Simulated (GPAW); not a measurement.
The system is SnO.

```
CELL_PARAMETERS angstrom
3.81370 0.00000 0.00000
0.00000 3.81370 0.00000
0.00000 0.00000 4.88691
ATOMIC_POSITIONS crystal
Sn 0.50000 0.00000 0.76463
Sn 0.00000 0.50000 0.23537
O 0.00000 0.00000 0.00000
O 0.50000 0.50000 0.00000
```

The cell is a database's computed one.

* Program: GPAW 26.7.0
* Task: relaxation of cell and atoms
* Functional: PBEsol
* Potentials or basis: PAW data sets generated in the run's folder for this functional
* Cutoff: 800 eV
* Basis: pw
* k mesh: 5 × 5 × 4
* Occupations: fermi-dirac, width 0.05 eV
* Spin: no spin polarisation

At the start: pressure -1.2 GPa; volume 17.77 Å³/atom.

Q: Where does the relaxation end?

A: Over 11 steps the energy falls by 2.2 meV/atom and the volume is 17.07 Å³/atom (-3.9 %); space group P4/nmm (No. 129, to 0.05 Å).

The path:
```
step  energy change (eV)  largest force (eV/Å)  pressure (GPa)  volume (Å³)
   1              0.0000                0.0158           -1.19        71.08
   2             -0.0007                0.0303           -1.08        70.98
   3             -0.0043                0.1480            0.12        69.86
   4             -0.0048                0.1269            0.16        69.70
   5             -0.0057                0.0060            0.04        69.29
   6             -0.0059                0.0130           -0.03        69.28
   7             -0.0064                0.0659           -0.26        69.21
   8             -0.0071                0.1029           -0.42        69.03
   9             -0.0081                0.1098           -0.45        68.65
  10             -0.0086                0.0639           -0.26        68.35
  11             -0.0088                0.0129           -0.06        68.28
```

Final structure:
```xyz
4
Lattice="3.7949 0.0000 0.0000 0.0000 3.7949 0.0000 0.0000 0.0000 4.7410" Properties=species:S:1:pos:R:3 pbc="T T T"
Sn    1.8974    0.0000    3.5888
Sn    0.0000    1.8974    1.1522
O     0.0000    0.0000    0.0000
O     1.8974    1.8974    0.0000
```

Caveat: the real-space grid changes only in steps as the cell moves.

Run time: the PBEsol cell relaxation behind this (4 atoms in its input) needed 4.3 min of wall time on one thread of Arm Neoverse V2. The host was shared with other jobs, which can slow a run.
